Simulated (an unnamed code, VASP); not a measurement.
## One calculation of CuO, two programs

```
CELL_PARAMETERS angstrom
2.34465 -1.71340 0.00000
2.34465 1.71340 0.00000
-0.86055 0.00000 5.05944
ATOMIC_POSITIONS crystal
Cu 0.00320 0.49680 0.00000
Cu 0.49680 0.00320 0.50000
O 0.57140 0.40560 0.25370
O 0.40560 0.57140 0.75370
```

Alike in both runs: functional revPBE; k mesh 6 × 6 × 3; occupations fermi-dirac, width 0.05 eV; no spin polarisation.

|  | VASP | unnamed code |
| --- | --- | --- |
| version | VASP 6.6.1 | unnamed code |
| potentials or method | VASP PAW PBE potentials, release 64 (Cu, O) | unnamed-code PAW |
| plane-wave cutoff (eV) | 520 | 420 |
| valence electrons in the cell | 34 | 50 |
| task | single point | band structure |

The unnamed code gave:

| Item | Value |
| --- | --- |
| gap on the k mesh at the Fermi level (eV) | none |
| pressure (GPa) | 9.8 |
| largest component of the traceless stress (GPa) | 2.05 |
| rms of the force components (eV/Å) | 0.425 |

Q: Estimate VASP's values.

A: gap on the k mesh at the Fermi level (eV): none; pressure (GPa): 10.5; largest component of the traceless stress (GPa): 2.15; rms of the force components (eV/Å): 0.435.

Atom by atom the forces differ by 0.023 eV/Å (rms over components). A gap of «none» marks a metal or a gap that the smearing closes. The functional is the same, so the differences come from potentials, cutoffs and numerics. The two sets of potentials don't hold the same shells in valence.

Caveats: the k mesh is coarse (spacing up to 0.41 Å⁻¹), so the values aren't converged; the run has no spin polarisation; semilocal functionals often make such compounds metallic where correlation or magnetic order opens a gap, which also shifts bond lengths; the PAW data sets were made with another functional, which shifts forces and pressure a little (VASP); the pressure holds a Pulay correction of +0.7 GPa for the finite cutoff (unnamed code); the PAW data sets come from PBE, with cores solved anew for the run's functional, which leaves a small shift of forces and pressure (unnamed code).

Time and hardware:

|  | VASP | unnamed code |
| --- | --- | --- |
| wall time | not given | 11 s |
| run on | 1 core | 2 threads |
| processor | Intel Xeon Platinum 8488C (Sapphire Rapids) | Arm Neoverse V1 |
| launch command | `mpirun -np 1 vasp_std > vasp.out` | `dft run input.yaml --threads 2 --pin off --max-ram 5632MiB --backend cpu --events-out ev --progress --plain --runs-dir out` |

Each run was timed once on a host shared with other jobs, which can slow it. A run may also have computed things that aren't shown. The unnamed code was a development build. These times show the scale of the cost.
